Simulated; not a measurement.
LaS:

```
La S
1.0
     0.00000    2.92700    2.92700
     2.92700    0.00000    2.92700
     2.92700    2.92700    0.00000
La S
1 1
Direct
  0.00000 0.00000 0.00000
  0.50000 0.50000 0.50000
```

Base run:

```yaml
Program: an electronic-structure code
Functional: PBEsol
Potentials_or_basis: all-electron LAPW, scalar-relativistic
Cutoff: 168 eV (chosen from the basis error)
Basis_error_allowed: 0.001 eV/atom
k_mesh: 8 × 8 × 8
Occupations: fermi-dirac, width 0.05 eV
Spin: no spin polarisation
```

Its results: band gap on the k mesh none (metal or under the smearing width); pressure -2.0 GPa.

Question: The run is repeated on the same cell with these changes: hubbard terms from none to La f U = 8 eV. What comes out?

Answer: Band gap on the k mesh none (metal or under the smearing width); pressure 0.1 GPa.

Caveats: U is the effective U less J, on atomic orbitals that reach past the spheres (some runs); U without spin polarisation on a metal has little footing (some runs).

Timing: of two timed runs behind this (inputs of 2 atoms), the shorter needed 4.7 s of wall time and the longer 6.2 s, on 2 threads of Arm Neoverse V1. The hosts were shared with other jobs. The program was a development build.
